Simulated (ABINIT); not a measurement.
# MgTl (Pm-3m) in ABINIT: single point with LDA

Aim: the single point of MgTl with LDA.

Everything below comes from runs of ABINIT 10.8.3 (patched build). Logs are shortened: lines on timing, memory, paths and dates and some standing lists are left out, and cuts for length are marked. The log counts tension as positive stress, the text compression.

## (1) The cell of the first run

It takes space group Pm-3m (No. 221, cubic). Conventional cell: a = 3.722 Å, b = 3.722 Å, c = 3.722 Å, α = 90.00°, β = 90.00°, γ = 90.00°. Tl (site symmetry m-3m) is surrounded by 8 Mg at 3.22 Å. Mg (site symmetry m-3m) has 8 Tl at 3.22 Å as nearest neighbours.

## (2) Single point, LDA, spin-orbit coupling, no magnetisation (cell stretched)

Contents of run.abi:

```
pp_dirpath "./"
pseudos "Tl.hgh, Mg.hgh"

acell 3*1.0
rprim
     7.0340815213     0.0000000000     0.0000000000
     0.0000000000     7.0340815213     0.0000000000
     0.0000000000     0.0000000000     7.0340815213
ntypat 2
znucl 81 12
natom 2
typat 1 2
xcart
     3.5170407606     3.5170407606     3.5170407606
     0.0000000000     0.0000000000     0.0000000000
chkprim 0
chksymtnons 0
tolsym 1.0e-6

ecut 14.0

kptopt 1
ngkpt 5 5 5
nshiftk 1
shiftk 0.0 0.0 0.0

ixc 7

nband 14
occopt 3
tsmear 0.00183747

nspinor 2
nspden 1
so_psp 2*1

nstep 100
tolvrs 1.0e-10

iomode 3
prtwf 0
prtden 0
prteig 0
prtebands 0
enunit 2
```

Potentials or basis: HGH LDA.

Run with:

```
$ abinit run.abi > log 2>&1
```

run.abo:

```text
.Version 10.8.3 of ABINIT
 Symmetries : space group Pm -3 m (#221); Bravais cP (primitive cubic)
================================================================================
 Values of the parameters that define the memory need of the present run
     intxc =       0    ionmov =       0      iscf =       7    lmnmax =       9
     lnmax =       9     mgfft =      24  mpssoang =       5    mqgrid =    3001
     natom =       2  nloc_mem =       1    nspden =       1   nspinor =       2
    nsppol =       1      nsym =      48    n1xccc =       0    ntypat =       2
    occopt =       3   xclevel =       1
       mpw =         895          nfft =       13824          nkpt =          10
================================================================================
================================================================================

--------------------------------------------------------------------------------
------------- Echo of variables that govern the present computation ------------
--------------------------------------------------------------------------------
 -outvars: echo values of preprocessed input variables --------
            acell      1.0000000000E+00  1.0000000000E+00  1.0000000000E+00 Bohr
              amu      2.04383300E+02  2.43050000E+01
          chkprim           0
      chksymtnons           0
             ecut      1.40000000E+01 Hartree
           enunit           2
              ixc           7
         kptrlatt        5    0    0      0    5    0      0    0    5
          kptrlen      3.51704076E+01
            natom           2
            nband          14
            ngfft          24      24      24
             nkpt          10
          nspinor           2
            nstep         100
             nsym          48
           ntypat           2
           occopt           3
           prtden           0
        prtebands           0
           prteig           0
            prtwf           0
            rprim      7.0340815213E+00  0.0000000000E+00  0.0000000000E+00
                       0.0000000000E+00  7.0340815213E+00  0.0000000000E+00
                       0.0000000000E+00  0.0000000000E+00  7.0340815213E+00
          spgroup         221
           tolsym      1.00000000E-06
           tolvrs      1.00000000E-10
           tsmear      1.83747000E-03 Hartree
            typat      1  2
           xangst      1.8611378191E+00  1.8611378191E+00  1.8611378191E+00
                      -2.6458897170E-11 -2.6458897170E-11 -2.6458897170E-11
            xcart      3.5170407606E+00  3.5170407606E+00  3.5170407606E+00
                      -5.0000069245E-11 -5.0000069245E-11 -5.0000069245E-11
             xred      4.9999999999E-01  4.9999999999E-01  4.9999999999E-01
                      -7.1082584263E-12 -7.1082584263E-12 -7.1082584263E-12
            znucl       81.00000   12.00000

================================================================================

 chkinp: Checking input parameters for consistency.

================================================================================
== DATASET  1 ==================================================================

--- !DatasetInfo
iteration_state: {dtset: 1, }
dimensions: {natom: 2, nkpt: 10, mband: 14, nsppol: 1, nspinor: 2, nspden: 1, mpw: 895, }
cutoff_energies: {ecut:  14.0, pawecutdg:  -1.0, }
electrons: {nelect:   5.00000000E+00, charge:   0.00000000E+00, occopt:   3.00000000E+00, tsmear:   1.83747000E-03, }
meta: {optdriver: 0, ionmov: 0, optcell: 0, iscf: 7, paral_kgb: 0, }
...

 Exchange-correlation functional for the present dataset will be:
  LDA: Perdew-Wang 92 LSD fit to Ceperley-Alder data - ixc=7
  J.P.Perdew and Y.Wang, PRB 45, 13244 (1992)

 Real(R)+Recip(G) space primitive vectors, cartesian coordinates (Bohr,Bohr^-1):
 R(1)=  7.0340815  0.0000000  0.0000000  G(1)=  0.1421650  0.0000000  0.0000000
 R(2)=  0.0000000  7.0340815  0.0000000  G(2)=  0.0000000  0.1421650  0.0000000
 R(3)=  0.0000000  0.0000000  7.0340815  G(3)=  0.0000000  0.0000000  0.1421650
 Unit cell volume ucvol=  3.4803442E+02 bohr^3
 Angles (23,13,12)=  9.00000000E+01  9.00000000E+01  9.00000000E+01 degrees

 getcut: wavevector=  0.0000  0.0000  0.0000  ngfft=  24  24  24
         ecut(hartree)=     14.000   => boxcut(ratio)=   2.02570

--- Pseudopotential description ------------------------------------------------
- pspini: atom type   1  psp file is ./Tl.hgh
    3    1    2    0      2001   0.00000      pspcod,pspxc,lmax,lloc,mmax,r2well

 pspatm : COMMENT -
  the projectors are not normalized,
  so that the KB energies are not consistent with
  definition in PRB44, 8503 (1991).
  However, this does not influence the results obtained hereafter.

- pspini: atom type   2  psp file is ./Mg.hgh
    3    1    1    0      2001   0.00000      pspcod,pspxc,lmax,lloc,mmax,r2well

 pspatm : COMMENT -
  the projectors are not normalized,
  so that the KB energies are not consistent with
  definition in PRB44, 8503 (1991).
  However, this does not influence the results obtained hereafter.

  -2.26963728E+01                                ecore*ucvol(ha*bohr**3)
--------------------------------------------------------------------------------

================================================================================

--- !BeginCycle
iteration_state: {dtset: 1, }
solver: {iscf: 7, nstep: 100, nline: 4, wfoptalg: 0, }
tolerances: {tolvrs: 1.00E-10, }
...

     iter   Etot(hartree)      deltaE(h)  residm     vres2
 ETOT  1  -3.0699790199849    -3.070E+00 8.072E-03 2.532E+01
 ETOT  2  -3.0811406032924    -1.116E-02 7.682E-04 2.187E+00
 ETOT  3  -3.0820207279351    -8.801E-04 5.875E-05 4.003E-03
 ETOT  4  -3.0820218163002    -1.088E-06 5.381E-05 8.771E-05
 ETOT  5  -3.0820218448335    -2.853E-08 1.628E-06 1.579E-06
 ETOT  6  -3.0820218453249    -4.914E-10 2.256E-06 1.272E-08
 ETOT  7  -3.0820218453279    -3.066E-12 5.812E-08 9.696E-11

 At SCF step    7       vres2   =  9.70E-11 < tolvrs=  1.00E-10 =>converged.

 Cartesian components of stress tensor (hartree/bohr^3)
  sigma(1 1)=  2.06229612E-04  sigma(3 2)=  0.00000000E+00
  sigma(2 2)=  2.06229612E-04  sigma(3 1)=  0.00000000E+00
  sigma(3 3)=  2.06229612E-04  sigma(2 1)=  0.00000000E+00

--- !ResultsGS
iteration_state: {dtset: 1, }
comment   : Summary of ground state results
lattice_vectors:
- [  7.0340815,   0.0000000,   0.0000000, ]
- [  0.0000000,   7.0340815,   0.0000000, ]
- [  0.0000000,   0.0000000,   7.0340815, ]
lattice_lengths: [   7.03408,    7.03408,    7.03408, ]
lattice_angles: [ 90.000,  90.000,  90.000, ] # degrees, (23, 13, 12)
lattice_volume:   3.4803442E+02
convergence: {deltae: -3.066E-12, res2:  9.696E-11, residm:  5.812E-08, diffor: null, }
etotal    :  -3.08202185E+00
entropy   :   0.00000000E+00
fermie    :   1.43415524E-01
cartesian_stress_tensor: # hartree/bohr^3
- [  2.06229612E-04,   0.00000000E+00,   0.00000000E+00, ]
- [  0.00000000E+00,   2.06229612E-04,   0.00000000E+00, ]
- [  0.00000000E+00,   0.00000000E+00,   2.06229612E-04, ]
pressure_GPa:  -6.0675E+00
xred      :
- [  5.0000E-01,   5.0000E-01,   5.0000E-01, Tl]
- [ -7.1083E-12,  -7.1083E-12,  -7.1083E-12, Mg]
cartesian_forces: # hartree/bohr
- [ -0.00000000E+00,  -0.00000000E+00,  -0.00000000E+00, ]
- [ -0.00000000E+00,  -0.00000000E+00,  -0.00000000E+00, ]
force_length_stats: {min:   0.00000000E+00, max:   0.00000000E+00, mean:   0.00000000E+00, }
...

 Integrated electronic density in atomic spheres:
 ------------------------------------------------
 Atom  Sphere_radius  Integrated_density
    1        2.00000          0.77187780
    2        2.00000          0.29709865
================================================================================

 ----iterations are completed or convergence reached----

 Mean square residual over all n,k,spin=   80.502E-11; max=  58.119E-09
 reduced coordinates (array xred) for    2 atoms
       0.499999999993      0.499999999993      0.499999999993
      -0.000000000007     -0.000000000007     -0.000000000007
 rms dE/dt=  0.0000E+00; max dE/dt=  0.0000E+00; dE/dt below (all hartree)
    1       0.000000000000      0.000000000000      0.000000000000
    2       0.000000000000      0.000000000000      0.000000000000

 cartesian coordinates (angstrom) at end:
    1      1.86113781906385     1.86113781906385     1.86113781906385
    2     -0.00000000002646    -0.00000000002646    -0.00000000002646

 cartesian forces (hartree/bohr) at end:
    1     -0.00000000000000    -0.00000000000000    -0.00000000000000
    2     -0.00000000000000    -0.00000000000000    -0.00000000000000
 frms,max,avg= 0.0000000E+00 0.0000000E+00   0.000E+00  0.000E+00  0.000E+00 h/b

 cartesian forces (eV/Angstrom) at end:
    1     -0.00000000000000    -0.00000000000000    -0.00000000000000
    2     -0.00000000000000    -0.00000000000000    -0.00000000000000
 frms,max,avg= 0.0000000E+00 0.0000000E+00   0.000E+00  0.000E+00  0.000E+00 e/A
 length scales=  1.000000000000  1.000000000000  1.000000000000 bohr
              =  0.529177210544  0.529177210544  0.529177210544 angstroms
 Fermi (or HOMO) energy (hartree) =   0.14342   Average Vxc (hartree)=  -0.28131
 Eigenvalues (hartree) for nkpt=  10  k points:
 kpt#   1, nband= 14, wtk=  0.00800, kpt=  0.0000  0.0000  0.0000 (reduced coord)
  -0.19146   -0.19146    0.20100    0.20100    0.24506    0.24506    0.24506    0.24506
   0.25204    0.25204    0.33348    0.33348    0.33348    0.33348
      occupation numbers for kpt#   1
   1.00000    1.00000    0.00000    0.00000    0.00000    0.00000    0.00000    0.00000
   0.00000    0.00000    0.00000    0.00000    0.00000    0.00000
 prteigrs : prtvol=0 or 1, do not print more k-points.

 Fermi (or HOMO) energy (eV) =   3.90254   Average Vxc (eV)=  -7.65497
 Eigenvalues (   eV  ) for nkpt=  10  k points:
 kpt#   1, nband= 14, wtk=  0.00800, kpt=  0.0000  0.0000  0.0000 (reduced coord)
  -5.20976   -5.20976    5.46938    5.46938    6.66851    6.66851    6.66851    6.66851
   6.85841    6.85841    9.07451    9.07451    9.07451    9.07451
 prteigrs : prtvol=0 or 1, do not print more k-points.

--- !EnergyTerms
iteration_state     : {dtset: 1, }
comment             : Components of total free energy in Hartree
kinetic             :  1.09620399042763E+00
hartree             :  5.37901650113851E-02
xc                  : -1.12805394893140E+00
Ewald energy        : -3.30591127873285E+00
psp_core            : -6.52130129010267E-02
local_psp           :  2.75141415450354E-02
non_local_psp       :  2.39958313364074E-01
internal            : -3.08171163021715E+00
'-kT*entropy'       : -3.10215110786337E-04
total_energy        : -3.08202184532794E+00
total_energy_eV     : -8.38660868517697E+01
band_energy         :  2.60409398496846E-03
...

 Cartesian components of stress tensor (hartree/bohr^3)
  sigma(1 1)=  2.06229612E-04  sigma(3 2)=  0.00000000E+00
  sigma(2 2)=  2.06229612E-04  sigma(3 1)=  0.00000000E+00
  sigma(3 3)=  2.06229612E-04  sigma(2 1)=  0.00000000E+00

-Cartesian components of stress tensor (GPa)         [Pressure= -6.0675E+00 GPa]
- sigma(1 1)=  6.06748466E+00  sigma(3 2)=  0.00000000E+00
- sigma(2 2)=  6.06748466E+00  sigma(3 1)=  0.00000000E+00
- sigma(3 3)=  6.06748466E+00  sigma(2 1)=  0.00000000E+00

== END DATASET(S) ==============================================================
================================================================================

 -outvars: echo values of variables after computation  --------
            acell      1.0000000000E+00  1.0000000000E+00  1.0000000000E+00 Bohr
           etotal     -3.0820218453E+00
            fcart     -0.0000000000E+00 -0.0000000000E+00 -0.0000000000E+00
                      -0.0000000000E+00 -0.0000000000E+00 -0.0000000000E+00
            rprim      7.0340815213E+00  0.0000000000E+00  0.0000000000E+00
                       0.0000000000E+00  7.0340815213E+00  0.0000000000E+00
                       0.0000000000E+00  0.0000000000E+00  7.0340815213E+00
           strten      2.0622961184E-04  2.0622961184E-04  2.0622961184E-04
                       0.0000000000E+00  0.0000000000E+00  0.0000000000E+00
           xangst      1.8611378191E+00  1.8611378191E+00  1.8611378191E+00
                      -2.6458897170E-11 -2.6458897170E-11 -2.6458897170E-11
             xred      4.9999999999E-01  4.9999999999E-01  4.9999999999E-01
                      -7.1082584263E-12 -7.1082584263E-12 -7.1082584263E-12
 Calculation completed.
```

Run time: 3.1 s. Hardware: 1 thread of Intel Xeon 6975P-C (Granite Rapids), shared host; peak memory 0.06 GiB.

Results:

```yaml
Free_energy: -83.8661 eV
Pressure: -6.1 GPa
Band_gap_on_the_k_mesh: none (metal or under the smearing width)
Valence_electrons_inside_the_program's_atomic_spheres: Tl 0.77; Mg 0.30
```

Levels at points of the mesh, in eV from the Fermi level:
```csv
k point,band 1,band 2,band 3,band 4,band 5,band 6,band 7,band 8,band 9
"(0.00, 0.00, 0.00)",-9.11,-9.11,1.57,1.57,2.77,2.77,2.77,2.77,2.96
```

Caveat: HGH potentials are hard and often keep d shells in the core, so these values are rough.
